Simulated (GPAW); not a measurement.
The system is Pb.

```
Pb
1.0
     0.00000    2.47502    2.47502
     2.47502    0.00000    2.47502
     2.47502    2.47502    0.00000
Pb
1
Direct
  0.00000 0.00000 0.00000
```

```yaml
Program: GPAW 26.7.0
Task: relaxation of cell and atoms
Functional: revPBE
Potentials_or_basis: the program's PAW data sets (release 1.2.1) made for this functional
Cutoff: 600 eV
Basis: pw
k_mesh: 9 × 9 × 9
Occupations: fermi-dirac, width 0.05 eV
Spin: no spin polarisation
```

At the start: pressure 3.2 GPa; volume 30.32 Å³/atom.

How do energy, volume and symmetry change on relaxing?

Over 4 steps the energy falls by 20.5 meV/atom and the volume is 32.56 Å³/atom (+7.4 %); space group Fm-3m (No. 225, to 0.05 Å).

The path:
| step | energy change (eV) | largest force (eV/Å) | pressure (GPa) | volume (Å³) |
| --- | --- | --- | --- | --- |
| 1 | 0.0000 | 0.0000 | 3.16 | 30.32 |
| 2 | -0.0123 | 0.0000 | 1.89 | 31.11 |
| 3 | -0.0204 | 0.0000 | 0.19 | 32.41 |
| 4 | -0.0205 | 0.0000 | 0.01 | 32.56 |

Final structure:
```
CELL_PARAMETERS angstrom
0.00000 2.53450 2.53450
2.53450 0.00000 2.53450
2.53450 2.53450 0.00000
ATOMIC_POSITIONS crystal
Pb 0.00000 0.00000 0.00000
```

The cell as given is a measured one (30.32 Å³/atom); revPBE puts the equilibrium volume +7.4 % from it, thermal expansion not counted.

Caveat: the real-space grid changes only in steps as the cell moves.

Run time: the revPBE cell relaxation behind this took 30 s of wall time on one thread of Arm Neoverse V2. The host was shared with other jobs, which can slow a run.
